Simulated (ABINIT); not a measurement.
Input of an ABINIT 10.8.3 (patched build) run:

run.abi

```
# Pseudopotentials
pp_dirpath "./"
pseudos "Hf.upf, S.upf"

# Structure
acell 3*1.0 Angstrom
rprim
     3.6396641800     0.0000000000     0.0000000000
    -1.8198320900     3.1520416411     0.0000000000
     0.0000000000     0.0000000000     6.0555624700
ntypat 2
znucl 72 16
natom 3
typat 1 2 2
xred
     0.0000000000     0.0000000000     0.0000000000
     0.3333333333     0.6666666667     0.2360479500
     0.6666666667     0.3333333333     0.7639520500

# Plane-wave basis
ecut 25.0

# k points
kptopt 1
ngkpt 6 6 4
nshiftk 1
shiftk 0.0 0.0 0.0

# Exchange and correlation
ixc -116133

# Bands and occupations
nband 16
occopt 3
tsmear 0.05 eV

# SCF cycle
nstep 100
tolvrs 1.0e-10

# Output
iomode 3
prtwf 0
prteig 0
prtebands 0
enunit 1
prtden 1
prtvha 1
prtvclmb 1
prtpot 1
prtelf 1
```

Potentials or basis: PseudoDojo NC SR PBEsol v0.4.1 standard.

Command:

```sh
$ mpirun --bind-to none -np 4 abinit run.abi > log 2>&1
```

Predict the largest force.

0.050 eV/Å.

Estimate the band gap on the k mesh.

1.14 eV, indirect (least direct gap 1.92 eV).

Predict the pressure.

-1.7 GPa.

Stress tensor (GPa, compression positive):
```
-2.23  0.00  0.00
 0.00 -2.23  0.00
 0.00  0.00 -0.77
```

Caveat: the cutoff is short for stress, so the pressure is rough; spin-orbit coupling is left out, which moves the levels of the heavy elements; this functional lacks dispersion, which binds the layers, so the pressure and a relaxed spacing across them are unreliable. PBEsol gaps usually lie below the measured ones, often by a third to a half.

Run time: the PBEsol single point behind this (3 atoms in its input) took 13 s (wall time) on 4 MPI ranks of Arm Neoverse V1. The host was shared, so the time is rough.
